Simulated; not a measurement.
Theory: DFT PBE, scalar-relativistic, plane waves, PAW. Settings: cutoff 420 eV, Γ-centred meshes spaced at most about 0.3 Å⁻¹ (2π included), Gaussian smearing. No spin polarisation.

These are static total energies at zero pressure.

Question: Order these relaxed structures of SnO2 by energy, lowest first, with the energy over the lowest of them.
A.

Space group P-3m1 (No. 164). a = 3.228 Å, b = 3.228 Å, c = 5.483 Å, α = 90.00°, β = 90.00°, γ = 120.00°
```csv
atom,site,symmetry,x,y,z
Sn,1a,-3m.,0.0000,0.0000,0.0000
O,2d,3m.,0.3333,0.6667,0.1845
```

B.

Space group I4_1/amd:1 (No. 141). a = 4.052 Å, b = 4.052 Å, c = 10.363 Å, α = 90.00°, β = 90.00°, γ = 90.00°
```
atom  site  symmetry       x       y       z
  Sn    4a      -4m2  0.0000  0.5000  0.2500
   O    8e      2mm. 0.5000  0.5000  0.2976
```

Answer: B (0 meV/atom), A (96 meV/atom). Forms: B anatase type, I4_1/amd; A cadmium iodide type, P-3m1. Counting O atoms around Sn (those within 1.25 times the shortest such distance or 1.15 times the sum of covalent radii, 1.27 where that leaves under three): B has Sn 6; A has Sn 6. Origin: A, invented; B, reached from a Materials Project cell. Shaken at random and relaxed again, A came back. Shaken at random and relaxed again, B came back. The lowest form computed isn't among them: it has the rutile type, space group P4_2/mnm (No. 136), 12.6 Å³/atom, is reached from a cell as deposited in COD and lies 57 meV/atom below the best shown.

No dispersion correction is applied, so the spacing and binding between layers, chains or molecules are poorly described (P-3m1), and this can change margins and order among such cells. Cells without such a test can be saddle points. Some types were kept out of the candidates beforehand, so the set may lack a known form.
